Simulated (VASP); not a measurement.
Write the native input for VASP 6.6.1 that does the following.

- Task: atomic charges
- Functional: B3LYP
- Dispersion: TS
- Potentials or basis: VASP PAW PBE potentials, release 64 (Ge, Mg)
- Cutoff: 600 eV
- k mesh: 4 × 4 × 4
- Occupations: methfessel-paxton, width 0.1 eV
- Spin: no spin polarisation
- Grid for exact exchange (PRECFOCK): Fast
- Exchange at q = 0: default
- Monkhorst-Pack mesh: yes
- Further INCAR settings: ALGO = Normal; EDIFF = 1e-06

Mg2Ge:

```xyz
3
Lattice="0.0000 3.1890 3.1890 3.1890 0.0000 3.1890 3.1890 3.1890 0.0000" Properties=species:S:1:pos:R:3 pbc="T T T"
Ge    0.0000    0.0000    0.0000
Mg    4.7835    4.7835    4.7835
Mg    1.5945    1.5945    1.5945
```

One way to write it, as run:

POSCAR

```
Mg2Ge
1.0
    0.0000000000      3.1890000000      3.1890000000
    3.1890000000      0.0000000000      3.1890000000
    3.1890000000      3.1890000000      0.0000000000
Ge Mg
1 2
Direct
    0.0000000000      0.0000000000      0.0000000000
    0.7500000000      0.7500000000      0.7500000000
    0.2500000000      0.2500000000      0.2500000000
```

INCAR.step1

```
PREC     = Accurate       # precision mode
ENCUT    = 600            # plane-wave cutoff, eV
EDIFF    = 1E-5           # SCF threshold, eV
ISMEAR   = 1              # smearing method
SIGMA    = 0.1            # smearing width, eV
LREAL    = False          # projectors in reciprocal space
LASPH    = True           # aspherical terms in the spheres
NELM     = 100            # most SCF steps
ALGO     = Normal         # electronic algorithm
ISIF     = 2              # what is computed and relaxed
LWAVE    = True           # write WAVECAR
GGA      = PE             # functional
```

INCAR.step2

```
PREC     = Accurate       # precision mode
ENCUT    = 600            # plane-wave cutoff, eV
EDIFF    = 1E-6           # SCF threshold, eV
ISMEAR   = 1              # smearing method
SIGMA    = 0.1            # smearing width, eV
LREAL    = False          # projectors in reciprocal space
LASPH    = True           # aspherical terms in the spheres
NELM     = 100            # most SCF steps
ALGO     = Normal         # electronic algorithm
ISIF     = 2              # what is computed and relaxed
LWAVE    = False          # write WAVECAR
LCHARG   = True           # write CHGCAR
GGA      = B3             # functional
LHFCALC  = True           # exact exchange
AEXX     = 0.2            # exact-exchange fraction
AGGAX    = 0.72         
AGGAC    = 0.81         
ALDAC    = 0.19         
PRECFOCK = Fast         
IVDW     = 2              # dispersion correction
LORBIT   = 11             # projections on sites
LELF     = True           # ELF
LVHAR    = True         
ISTART   = 1
```

KPOINTS

```
regular mesh
0
Monkhorst-Pack
  4 4 4
```

Potentials or basis: VASP PAW PBE potentials, release 64 (Ge, Mg).

Run with:

```console
$ cat potpaw_PBE.64/Ge/POTCAR potpaw_PBE.64/Mg/POTCAR > POTCAR
$ cp INCAR.step1 INCAR
$ mpirun -np 1 vasp_std > vasp.out
$ cp INCAR.step2 INCAR
$ mpirun -np 1 vasp_std > vasp.out
```

It gave:

The pressure is -4.8 GPa and the valence electrons inside the program's atomic spheres are Ge 2.60; Mg 0.35. The hirshfeld charges are Ge -0.36; Mg +0.18 e. The dispersion energy per atom is -0.500 eV.

Caveat: the k mesh is coarse (spacing up to 0.43 Å⁻¹), so the values aren't converged, least of all with exact exchange; the PAW data sets were made with another functional, which shifts forces and pressure a little.

Run time: 6.1 min on 1 thread of Intel(R) Xeon(R) Platinum 8259CL CPU @ 2.50GHz (Skylake/Cascade Lake) (shared host), peak memory 0.24 GiB.
